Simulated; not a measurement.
TiRh: what changed settings do

All trials start from this input:

```yaml
crystal:
  lattice:
    - [2.988, 0.0, 0.0]
    - [0.0, 2.988, 0.0]
    - [0.0, 0.0, 3.35]
  atoms:
    - { symbol: Ti, position: [0.5, 0.5, 0.5] }
    - { symbol: Rh, position: [0.0, 0.0, 0.0] }
basis:
  ecutwfc: 420
kpoints:
  mp_grid: { grid: [6, 6, 4] }
hamiltonian:
  xc: pbe
scf:
  occupations: { method: gaussian, width: 0.1 }
output:
  forces: true
  stress: true
  eigenvalues: true
```

Command:

```bash
dft run input.yaml --threads 1 --pin off --max-ram 1331MiB --backend cpu --events-out ev --progress --plain --runs-dir out
```

The run converges in 6 SCF iterations on 30 irreducible k-points: pressure 0.50 GPa, no gap.

Settings here are deliberately varied, not converged. Each trial's input is given as a difference from the reference's; energies are extrapolated to zero smearing where there is one, and pressure is positive in compression.

**Question.** Trial 1 (volume scaled):

```diff
 crystal:
   lattice:
-    - [2.988, 0.0, 0.0]
-    - [0.0, 2.988, 0.0]
-    - [0.0, 0.0, 3.35]
+    - [2.6916570137, 0.0, 0.0]
+    - [0.0, 2.6916570137, 0.0]
+    - [0.0, 0.0, 3.017754684]
 kpoints:
+  band_path: { path: [VBM, CBM], npoints: 5 }
 scf:
-  occupations: { method: gaussian, width: 0.1 }
+  occupations: { method: cold, width: "0.01 Ry" }
```

What happens?

**Answer.** The run converges in 6 SCF iterations on 30 irreducible k-points: energy 1.13 eV per atom above the reference, pressure 118 GPa, no gap.

**Question.** Trial 2:

```diff
 basis:
-  ecutwfc: 420
+  ecutwfc: "20 Ry"
+  precision: f64
 kpoints:
-  mp_grid: { grid: [6, 6, 4] }
+  mp_grid: { grid: [4, 4, 4] }
 hamiltonian:
-  xc: pbe
+  xc: blyp
+  pseudopotentials: { kind: paw, source: dft }
 scf:
-  occupations: { method: gaussian, width: 0.1 }
+  occupations: { method: fermi_dirac, width: 0.028 }
 output:
+  populations: true
```

How does this run end?

**Answer.** The run converges in 9 SCF iterations on 18 irreducible k-points: pressure -3.55 GPa (unreliable at so low a cutoff), no gap. It warns that the cutoff lies under the recommended one, 740 eV for these potentials.

**Question.** Trial 3:

```diff
 crystal:
   atoms:
-    - { symbol: Ti, position: [0.5, 0.5, 0.5] }
-    - { symbol: Rh, position: [0.0, 0.0, 0.0] }
+    - { symbol: Ti, position: [0.5, 0.5, 0.5], spin: 1.0 }
+    - { symbol: Rh, position: [0.0, 0.0, 0.0], spin: 1.0 }
 scf:
-  occupations: { method: gaussian, width: 0.1 }
+  occupations: { method: fermi_dirac, width: "100 K" }
+  lower_state_search: "off"
 output:
+  populations: true
+magnetization:
+  spin_polarized: true
+  magnetic_field: 1
```

What does the program give?

**Answer.** The run converges in 20 SCF iterations on 30 irreducible k-points: pressure 0.55 GPa, no gap, cell moment 0.19 μB (in the typed magnetic field). It warns that the starting moments were lost.

Wall times with 2 atoms in the input: BLYP single point, 2 s; PBE single point (3 runs), 2.4 to 41 s each. They ran on one thread (processor not recorded). Each time covers all that its run computed. The program was a development build.
